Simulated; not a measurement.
# InTe

**The experiment.** The Crystallography Open Database holds a cell as deposited of cubic InTe (space group Fm-3m), temperature not stated (1965): a = 6.160 Å, 29.22 Å³/atom.

Method: PBE, scalar-relativistic; no spin polarisation; PAW, 420 eV, 10×10×10 k-mesh, Gaussian smearing of 0.05 eV; PAW files: the program's generated set soft_2.

```cif
data_structure
_symmetry_space_group_name_H-M 'Fm-3m'
_symmetry_Int_Tables_number 225
_cell_length_a 6.2828
_cell_length_b 6.2828
_cell_length_c 6.2828
_cell_angle_alpha 90.000
_cell_angle_beta 90.000
_cell_angle_gamma 90.000
_cell_volume 248.00
loop_
_atom_site_label
_atom_site_type_symbol
_atom_site_symmetry_multiplicity
_atom_site_Wyckoff_symbol
_atom_site_fract_x
_atom_site_fract_y
_atom_site_fract_z
_atom_site_occupancy
In1 In 4 a 0.00000 0.00000 0.00000 1
Te1 Te 4 b 0.50000 0.00000 0.00000 1
```

The chain of runs began from a cell as deposited in COD, expanded in volume.

The cell above was scaled in volume, its shape and atoms being fixed by the lattice's symmetry. Energies are counted from the cell above.

```
V (Å³/atom)  ΔE (meV/atom)  P (GPa)
      29.76            6.9      1.8
      30.38            1.7      0.9
      31.00            0.0      0.0
      31.62              ?        ?
      32.24            5.2     -1.3
```

Question: Fill in the withheld row.

Answer: ΔE (meV/atom): 1.3, P (GPa): -0.7.

Question: What do the points give for the equilibrium volume, the bulk modulus and its pressure derivative (third-order Birch–Murnaghan)?

Answer: V0 = 31.02 Å³/atom, B0 = 38 GPa, B0′ isn't fixed: the energies give 6.6, and a fit of the pressures differs by over 0.35.

B0·V0 = 38.4 GPa × 31.02 Å³ = 7.43 eV/atom sets the scale: near the minimum ΔE ≈ ½ B0 V0 x², with x = V/V0 − 1, and a pressure of 0.4 GPa squeezes the volume by about 1 %. At the ends of the curve: x = −4.1 % predicts 6.2 meV/atom and the run gives 6.9; x = +3.9 % predicts 5.7 meV/atom and the run gives 5.2. Compression costs more and expansion less than the parabola says, since the crystal stiffens as it shrinks; B0′ measures that.

**Against experiment.** PBE gives 6.283 Å and 31.00 Å³/atom, +6.1 % in volume (+2.0 % in length) from the database's cell. PBE usually overestimates volumes, but by less than this. The static lattice also lacks zero-point motion and thermal expansion, roughly 1.0 to 2.6 % in volume at 300 K (room temperature assumed) by Grüneisen's rule, γ·3k_BT/(B0·V0) with γ of 1 to 2.5, so its own overestimate is larger than the figure. The database's entry may also be off.

No spin–orbit coupling, a notable omission for heavy elements. The cell is a metal with an odd number of electrons, and spin polarisation wasn't tried.

Run times: 5 of the runs behind this (PBE single point; inputs of 2 atoms) took 1.2 to 8.8 s of wall time each (median 1.3 s), on 2 threads of Arm Neoverse V2. Launch command: `dft run input.yaml --threads 2 --pin off --max-ram 2662MiB --backend cpu --events-out ev --progress --plain --runs-dir out`. The hosts were shared with other jobs. The program was a development build.
